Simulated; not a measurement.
# ScF3: what symmetry allows forces and stress to be

```yaml
crystal:
  lattice:
    - [2.94956, 1.70293, 2.29479]
    - [-2.94956, 1.70293, 2.29479]
    - [0.00000, -3.40586, 2.29479]
  atoms:
    - { symbol: Sc, position: [0.00000, 0.00000, 0.00000] }
    - { symbol: F, position: [0.50000, 0.22406, 0.77594] }
    - { symbol: F, position: [0.77594, 0.50000, 0.22406] }
    - { symbol: F, position: [0.22406, 0.77594, 0.50000] }
```

The calculation used an electronic-structure code, DFT PBE, scalar-relativistic, plane waves, PAW.

Cutoff 420 eV; k points 9×9×9 on the computed 4-atom cell (Γ-centred); Gaussian smearing, width 0.02 eV; no spin polarisation.

This distorted cell has space group R32, with 6 operations.

Q: Without a calculation: in which directions can each atom feel a force?

A: A force must be left unchanged by every operation that keeps its atom in place, so it lies in the space that those operations leave fixed. Atoms that the group maps onto each other feel forces of one size.
| atom | site symmetry | operations at the site | equivalent to atom | allowed force (Cartesian) |
| --- | --- | --- | --- | --- |
| Sc1 | 32 | 6 | 1 | none |
| F2 | .2 | 2 | 2 | along (-0.50, 0.87, 0.00) |
| F3 | .2 | 2 | 2 | along (0.50, 0.87, 0.00) |
| F4 | .2 | 2 | 2 | along (1.00, 0.00, 0.00) |

That leaves 1 independent force component of 12. A relaxation in this cell that keeps the symmetry moves the atoms in these directions alone.

Q: And the stress tensor?

A: It must be invariant under the point group, which leaves 2 independent components: yz, xz, xy vanish; xx = yy.

Q: Do the computed values obey this?

A: Yes. Forces (eV/Å):
```
Sc1  0.000  0.000  0.000
F2   1.092 -1.892  0.000
F3   1.092  1.892  0.000
F4  -2.185  0.000  0.000
```

Stress (GPa, compression positive, xx yy zz yz xz xy): -27.85 -27.85 3.06 0.00 0.00 0.00. The program imposes the same operations on density, forces and stress, so this confirms the analysis and is no independent test of the calculation.

Time and hardware: the PBE single point behind this (4 atoms in its input) took 10 s of wall time on one thread (processor not recorded). Launch command: `dft run input.yaml --threads 1 --pin off --max-ram 1331MiB --backend cpu --events-out ev --progress --plain --runs-dir out`. The program was a development build.
